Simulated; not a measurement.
# TiRu: pressure against volume, part 2 of 2

Aim: scale the cell of TiRu up and down at fixed shape and fractional positions, and get the equilibrium volume and bulk modulus with LAPW, PAW and all-electron datasets made for the crystal.

DFT PBEsol; a Materials Project cell. «Crystal datasets» are all-electron PAW datasets made for this crystal.

### 7 Volume × 1.025, LAPW

Input file input.yaml:

```yaml
crystal:
  lattice:
    - [3.0949395077, 0.0, 0.0]
    - [0.0, 3.0949395077, 0.0]
    - [0.0, 0.0, 3.0949395077]
  atoms:
    - { symbol: Ti, position: [0.0, 0.0, 0.0] }
    - { symbol: Ru, position: [0.5, 0.5, 0.5] }
kpoints:
  mp_grid: { grid: [11, 11, 11] }
scf:
  occupations: { method: fermi_dirac, width: 0.05 }
hamiltonian:
  xc: pbesol
  pseudopotentials: { kind: all_electron, lapw: { basis_error: 0.00025 } }
output:
  forces: true
  stress: true
  eigenvalues: true
```

Started as:

```
> dft run input.yaml --threads 1 --pin off --max-ram 2048MiB --backend cpu --events-out ev --progress --plain --runs-dir out
```

Log, cut to the lines that bear on the results:

```text
LAPW: plane waves up to 8.946 Å⁻¹, error target 2.5e-4 eV per atom; small_component_spin mean_spin; Ti in spheres of 1.320 Å, 12 of its electrons in bands, Dirac shells []; Ru in spheres of 1.360 Å, 32 of its electrons in bands, Dirac shells []
[...]
Pseudopotentials: kind: all_electron
Pseudopotential: Ti, LAPW, valence charge 12, Koelling and Harmon's equation, gaussian nucleus
Pseudopotential: Ru, LAPW, valence charge 32, Koelling and Harmon's equation, gaussian nucleus
Functional definition: PBEsol
[...]
Crystal: 2 atoms, lattice volume = 29.645 Å³
Basis set: ecut = 304.91451060817417 eV, 365 PW (Γ), exchange–correlation at level 2
Bands: 27, of which v1, the nominal top of the filled ones, is band 22 counted from 1 (21 counted from 0)
Symmetry: 48 space group operations
Space group: Pm-3m (ITA 221), of the structure as read, at distance tolerance 3.1e-5 Å
k-points: 56 of 1331
[...]
SCF iter   1: F=—  HF=-146443.386091 eV  |F-HF|=—  |Δ(HF+E_count)|=         —  Δρ=6.55e-2  dr2=1.52e0  ethr=3.45e-3  ⟨swp⟩=2.0  Hψ=9753  notcnv=0
[...]
the basis was enlarged: its passes take 1.5 MiB over the memory plan, 1 of 1 planned eigensolver slots
[...]
SCF iter  11: F=-146442.054780 eV  HF=-146442.054780 eV  |F-HF|=4.64e-8  |Δ(HF+E_count)|=   1.54e-9  Δρ=8.12e-6  dr2=3.75e-8  ethr=3.25e-10  ⟨swp⟩=2.0  Hψ=4545  notcnv=0
[...]
SCF converged after 11 iterations
Free energy (F): -146442.054780 eV
[...]
E sigma→0 (E₀):  -146442.051781 eV
Entropy (-TS):   -0.005998 eV (-2.999 meV/atom)
Fermi energy:    19.783189 eV
[...]
--- Forces (eV/Å), atoms counted from 1 ---
  atom   1  Ti    -0.00000000     0.00000000     0.00000000
  atom   2  Ru    -0.00000000     0.00000000     0.00000000
[...]
--- Stress (GPa, compression-positive) ---
      -10.099050      -0.000000       0.000000
       -0.000000     -10.099050       0.000000
        0.000000       0.000000     -10.099050
  P = ⅓ Tr σ = -10.0990 GPa (-100.990 kbar)
--- Band table (eV; the first three rows and the last of 56) ---
[...]
```

It took 26 s on 1 thread, shared host.

Read from it: pressure -10.10 GPa; no gap.

### 8 Volume × 1.025, PAW

input.yaml, as its differences from that of step 7:

```diff
@@ -14,3 +14,3 @@
   xc: pbesol
-  pseudopotentials: { kind: all_electron, lapw: { basis_error: 0.00025 } }
+  pseudopotentials: { kind: paw }
 output:
@@ -19 +19,2 @@
   eigenvalues: true
+  efg: { contact_densities: true }
```

Started as:

```
> dft run input.yaml --threads 1 --pin off --max-ram 2048MiB --backend cpu --events-out ev --progress --plain --runs-dir out
```

Log, cut to the lines that bear on the results:

```text
Ru: output.efg is read without spin–orbit coupling, which moves field gradients at and beside such atoms by some per cent and up to a factor of two; PAW files take it under magnetization.noncollinear and magnetization.spin_orbit
[...]
[... 4 set-up lines as earlier in the session ...]
[...]
Crystal: 2 atoms, lattice volume = 29.645 Å³
Basis set: ecut = 420 eV, 587 PW (Γ), exchange–correlation on 48×48×48 points (8 copies of the dense FFT grid, shifted against one another)
Bands: 18, of which v1, the nominal top of the filled ones, is band 14 counted from 1 (13 counted from 0)
[... 2 set-up lines as earlier in the session ...]
k-points: 56 of 1331
[...]
  atom   1  Ti    -0.00000000     0.00000000     0.00000000
  atom   2  Ru     0.00000000     0.00000000     0.00000000
[...]
--- Stress (GPa, compression-positive) ---
      -10.067911      -0.000000       0.000000
       -0.000000     -10.067911       0.000000
        0.000000       0.000000     -10.067911
  P = ⅓ Tr σ = -10.0679 GPa (-100.679 kbar)
--- PAW observables at the nuclei: V_zz in 10²¹ V/m², potentials from the cell's mean, atoms counted from 1 ---
  atom   1  Ti V_zz =    +0.000000   η = 0.0000   by run symmetry: forbidden
            electrostatic potential = -2536.857631 V   contact ρ = 56646.043146 e/Å³
  atom   2  Ru V_zz =    +0.000000   η = 0.0000   by run symmetry: forbidden
            electrostatic potential = -6799.716428 V   contact ρ = 718380.130973 e/Å³
--- Band table (eV; the first three rows and the last of 56) ---
  k-point 0: bands = ["-54.0232", "-38.3876", "-23.9920", "-23.9920", "-23.9920", "-14.6259", "-14.6259", "-14.6259", "11.4061", "13.7703", "13.7703", "17.1103", "17.1103", "17.1103", "20.0171", "20.0171", "21.6924", "21.6924"]
[...]
```

Wall time 4 s (1 thread, shared host).

This run gives: pressure -10.07 GPa; no gap.

### 9 Volume × 1.05, LAPW

Input file input.yaml:

```yaml
crystal:
  lattice:
    - [3.1198997752, 0.0, 0.0]
    - [0.0, 3.1198997752, 0.0]
    - [0.0, 0.0, 3.1198997752]
  atoms:
    - { symbol: Ti, position: [0.0, 0.0, 0.0] }
    - { symbol: Ru, position: [0.5, 0.5, 0.5] }
kpoints:
  mp_grid: { grid: [11, 11, 11] }
scf:
  occupations: { method: fermi_dirac, width: 0.05 }
hamiltonian:
  xc: pbesol
  pseudopotentials: { kind: all_electron, lapw: { basis_error: 0.00025 } }
output:
  forces: true
  stress: true
  eigenvalues: true
```

Started as:

```
> dft run input.yaml --threads 1 --pin off --max-ram 2048MiB --backend cpu --events-out ev --progress --plain --runs-dir out
```

Log, cut to the lines that bear on the results:

```text
LAPW: plane waves up to 8.871 Å⁻¹, error target 2.5e-4 eV per atom; small_component_spin mean_spin; Ti in spheres of 1.331 Å, 12 of its electrons in bands, Dirac shells []; Ru in spheres of 1.371 Å, 32 of its electrons in bands, Dirac shells []
[...]
[... 4 set-up lines as earlier in the session ...]
[...]
Crystal: 2 atoms, lattice volume = 30.368 Å³
Basis set: ecut = 299.80484235980003 eV, 365 PW (Γ), exchange–correlation at level 2
Bands: 27, of which v1, the nominal top of the filled ones, is band 22 counted from 1 (21 counted from 0)
[... 2 set-up lines as earlier in the session ...]
k-points: 56 of 1331
[...]
SCF iter   1: F=—  HF=-146443.332638 eV  |F-HF|=—  |Δ(HF+E_count)|=         —  Δρ=6.36e-2  dr2=1.47e0  ethr=3.34e-3  ⟨swp⟩=2.0  Hψ=9750  notcnv=0
[...]
the basis was enlarged: its passes take 1.6 MiB over the memory plan, 1 of 1 planned eigensolver slots
[...]
SCF iter  11: F=-146441.999279 eV  HF=-146441.999279 eV  |F-HF|=6.87e-8  |Δ(HF+E_count)|=   4.28e-9  Δρ=9.50e-6  dr2=5.66e-8  ethr=4.89e-10  ⟨swp⟩=2.0  Hψ=4545  notcnv=0
[...]
SCF converged after 11 iterations
Free energy (F): -146441.999279 eV
[...]
E sigma→0 (E₀):  -146441.996254 eV
Entropy (-TS):   -0.006050 eV (-3.025 meV/atom)
Fermi energy:    19.218993 eV
[...]
--- Forces (eV/Å), atoms counted from 1 ---
  atom   1  Ti    -0.00000000    -0.00000000    -0.00000000
  atom   2  Ru    -0.00000000     0.00000000     0.00000000
[...]
--- Stress (GPa, compression-positive) ---
      -14.397909       0.000000       0.000000
        0.000000     -14.397909       0.000000
        0.000000       0.000000     -14.397909
  P = ⅓ Tr σ = -14.3979 GPa (-143.979 kbar)
--- Band table (eV; the first three rows and the last of 56) ---
[...]
```

It took 24 s on 1 thread, shared host.

Result: pressure -14.40 GPa; no gap.

### 10 Volume × 1.05, PAW

input.yaml, as its differences from that of step 9:

```diff
@@ -14,3 +14,3 @@
   xc: pbesol
-  pseudopotentials: { kind: all_electron, lapw: { basis_error: 0.00025 } }
+  pseudopotentials: { kind: paw }
 output:
@@ -19 +19,2 @@
   eigenvalues: true
+  efg: { contact_densities: true }
```

Started as:

```
> dft run input.yaml --threads 1 --pin off --max-ram 2048MiB --backend cpu --events-out ev --progress --plain --runs-dir out
```

Log, cut to the lines that bear on the results:

```text
Ru: output.efg is read without spin–orbit coupling, which moves field gradients at and beside such atoms by some per cent and up to a factor of two; PAW files take it under magnetization.noncollinear and magnetization.spin_orbit
[...]
[... 4 set-up lines as earlier in the session ...]
[...]
Crystal: 2 atoms, lattice volume = 30.368 Å³
Basis set: ecut = 420 eV, 619 PW (Γ), exchange–correlation on 48×48×48 points (8 copies of the dense FFT grid, shifted against one another)
Bands: 18, of which v1, the nominal top of the filled ones, is band 14 counted from 1 (13 counted from 0)
[... 2 set-up lines as earlier in the session ...]
k-points: 56 of 1331
[...]
  atom   1  Ti     0.00000000     0.00000000     0.00000000
  atom   2  Ru     0.00000000     0.00000000    -0.00000000
[...]
--- Stress (GPa, compression-positive) ---
      -14.368349      -0.000000       0.000000
       -0.000000     -14.368349       0.000000
        0.000000       0.000000     -14.368349
  P = ⅓ Tr σ = -14.3683 GPa (-143.683 kbar)
--- PAW observables at the nuclei: V_zz in 10²¹ V/m², potentials from the cell's mean, atoms counted from 1 ---
  atom   1  Ti V_zz =    +0.000000   η = 0.0000   by run symmetry: forbidden
            electrostatic potential = -2536.198436 V   contact ρ = 56645.704237 e/Å³
  atom   2  Ru V_zz =    -0.000000   η = 0.0000   by run symmetry: forbidden
            electrostatic potential = -6799.145069 V   contact ρ = 718378.239972 e/Å³
--- Band table (eV; the first three rows and the last of 56) ---
  k-point 0: bands = ["-54.5257", "-38.9693", "-24.4930", "-24.4930", "-24.4930", "-15.2090", "-15.2090", "-15.2090", "10.9676", "13.4002", "13.4002", "16.6234", "16.6234", "16.6234", "19.4439", "19.4439", "21.0570", "21.0570"]
[...]
```

It took 3.9 s on 1 thread, shared host.

This run gives: pressure -14.37 GPa; no gap.

### 11 Volume × 1.05, crystal datasets

input.yaml, as its differences from that of step 10:

```diff
@@ -14,3 +14,3 @@
   xc: pbesol
-  pseudopotentials: { kind: paw }
+  pseudopotentials: { kind: all_electron, datasets: crystal }
 output:
```

Started as:

```
> dft run input.yaml --threads 1 --pin off --max-ram 2048MiB --backend cpu --events-out ev --progress --plain --runs-dir out
```

Log, cut to the lines that bear on the results:

```text
[...]
band count auto-derived: 13 (N_el = 12.0; filled up to band 6; 10 by the electrons, moments and atoms)
Ru: output.efg is read without spin–orbit coupling, which moves field gradients at and beside such atoms by some per cent and up to a factor of two; PAW files take it under magnetization.noncollinear and magnetization.spin_orbit
[...]
[... 1 set-up line as earlier in the session ...]
Pseudopotential: Ti, paw, valence charge 12, recommended cutoff 280 eV (normal), Koelling and Harmon's equation, gaussian nucleus
Pseudopotential: Ru, paw, valence charge 16, recommended cutoff 280 eV (normal), Koelling and Harmon's equation, gaussian nucleus
[... 1 set-up line as earlier in the session ...]
[...]
Crystal: 2 atoms, lattice volume = 30.368 Å³
Basis set: ecut = 280 eV, 341 PW (Γ), exchange–correlation on 36×36×36 points (8 copies of the dense FFT grid, shifted against one another)
[...]
  atom   1  Ti    -0.00000000     0.00000000    -0.00000000
  atom   2  Ru     0.00000000    -0.00000000     0.00000000
[...]
--- Stress (GPa, compression-positive) ---
      -14.395153       0.000000       0.000000
        0.000000     -14.395153       0.000000
        0.000000       0.000000     -14.395153
  P = ⅓ Tr σ = -14.3952 GPa (-143.952 kbar)
  It holds what live shells' own plane waves past their cutoff add
--- PAW observables at the nuclei: V_zz in 10²¹ V/m², potentials from the cell's mean, atoms counted from 1 ---
  atom   1  Ti V_zz =    -0.000000   η = 0.0000   by run symmetry: forbidden
            electrostatic potential = -2534.705530 V   contact ρ = 56692.655987 e/Å³
  atom   2  Ru V_zz =    -0.000000   η = 0.0000   by run symmetry: forbidden
            electrostatic potential = -6797.477914 V   contact ρ = 718406.799189 e/Å³
--- Band table (eV; the first three rows and the last of 56) ---
  k-point 0: bands = ["12.2062", "14.6395", "14.6395", "17.8638", "17.8638", "17.8638", "20.6855", "20.6855", "22.2974", "22.2974", "22.2974"]
[...]
```

Run time: 9.2 s. Hardware: 1 thread, shared host.

Read from it: pressure -14.40 GPa.

### 12 All volumes together

The rows at scale 1 come from earlier runs of the unscaled cell with the same settings.

```
          method  volume (Å³/atom)  F above the lowest (meV/atom)  pressure (GPa)
            LAPW            13.738                            8.2            6.97
            LAPW            14.100                            0.0            0.48
            LAPW            14.461                            5.4           -5.17
            LAPW            14.823                           22.8          -10.10
            LAPW            15.184                           50.5          -14.40
             PAW            13.738                            8.3            7.01
             PAW            14.100                            0.0            0.52
             PAW            14.461                            5.4           -5.14
             PAW            14.823                           22.6          -10.07
             PAW            15.184                           50.3          -14.37
crystal datasets            13.738                              –            6.97
crystal datasets            14.461                              –           -5.17
crystal datasets            15.184                              –          -14.40
```

### 13 Outcome

The summary covers parts 1 to 2.

| quantity | value |
| --- | --- |
| equilibrium volume (LAPW) | 14.129 Å³/atom |
| bulk modulus (LAPW) | 234 GPa |
| its pressure derivative (LAPW) | 4.4 |
| equilibrium volume (PAW) | 14.131 Å³/atom |
| bulk modulus (PAW) | 234 GPa |
| its pressure derivative (PAW) | 4.4 |

**Reading.** By LAPW, the pressure vanishes at 14.13 Å³/atom (-2.3 % from the starting cell) and the bulk modulus there is 234 GPa (Birch-Murnaghan, third order). PAW's volume lies +0.01 % and its modulus less than 0.1 % from LAPW's. No thermal or zero-point expansion is included.
